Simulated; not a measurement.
Crystal: ZnPt.

```
Pt Zn
1.0
     2.86400    0.00000    0.00000
     0.00000    2.86400    0.00000
     0.00000    0.00000    3.51000
Pt Zn
1 1
Direct
  0.00000 0.00000 0.00000
  0.50000 0.50000 0.50000
```

Base run:

- Program: an electronic-structure code
- Functional: PBEsol
- Potentials or basis: built-in PAW
- Cutoff: 420 eV
- Density cutoff: 1680 eV
- k mesh: 9 × 9 × 8
- Occupations: gaussian, width 0.05 eV
- Spin: no spin polarisation

Its results: band gap on the k mesh none (metal or under the smearing width); pressure -5.8 GPa.

Q: The run is repeated on the same cell with these changes: functional from PBEsol to LDA; occupations from gaussian, width 0.05 eV to fermi-dirac, width 0.05 eV. What comes out?

A: Band gap on the k mesh none (metal or under the smearing width); pressure -10.9 GPa.

Caveats: the PAW data sets come from PBE, with cores solved anew for the run's functional, which leaves a small shift of forces and pressure.

Not every run made on this cell is shown here.

Wall times with 2 atoms in the input: PBEsol single point, 1.8 s on one thread of Intel Xeon at 2.3 GHz; LDA band structure, 1.9 s on 2 threads of Arm Neoverse V2. Each time covers all that its run computed. The hosts were shared, so the times are rough. The program was a development build.
